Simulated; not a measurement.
Method: DFT PBE, scalar-relativistic, plane waves, PAW. Settings: cutoff 420 eV, Γ-centred meshes spaced at most about 0.3 Å⁻¹, and about 0.25 Å⁻¹ or finer for metals (2π included), Gaussian smearing. No spin polarisation.

Temperature and zero-point effects are left out.

Problem. Order these relaxed structures of Nb3B2 by energy, lowest first, with the energy over the lowest of them.
1. Space group I4/mmm (No. 139), tetragonal, a = 4.231 Å, c = 8.280 Å. Nb on a site of symmetry 4/mmm has 4 B at 2.12 Å and 2 Nb at 2.87 Å; Nb on a site of symmetry 4mm is surrounded by 4 B at 2.47 Å, 1 Nb at 2.54 Å and 1 Nb at 2.87 Å; around B lie 2 Nb at 2.12 Å and 4 Nb at 2.47 Å.
2. Space group P4/mbm (No. 127), tetragonal, a = 6.216 Å, c = 3.300 Å. Around Nb on a site of symmetry 4/m lie 4 B at 2.54 Å and 8 Nb at 2.82 Å; Nb on a site of symmetry m2m is surrounded by 6 B at 2.46–2.52 Å and 4 Nb at 2.82 Å; B has 1 B at 1.85 Å and 8 Nb at 2.46–2.54 Å.

Solution. 2 (0 meV/atom), 1 (855 meV/atom). Counting B atoms around Nb (those within 1.25 times the shortest such distance or 1.15 times the sum of covalent radii; a slash parts the counts of unlike sites): cell 2 has Nb 4/6; cell 1 has Nb 4. Cell 2 holds B–B pairs (shortest 1.85 Å); in cell 1 the shortest B–B distance is 2.99 Å. Origin: cell 1, invented; cell 2, reached from a Materials Project cell. Shaken at random and relaxed again, cell 1 falls into a cell with space group Cmce (No. 64), 0.51 eV/atom lower, so it is a saddle point or a shallow minimum.

Cells without such a test can be saddle points. Some types were kept out of the candidates beforehand, so the set may lack a known form.
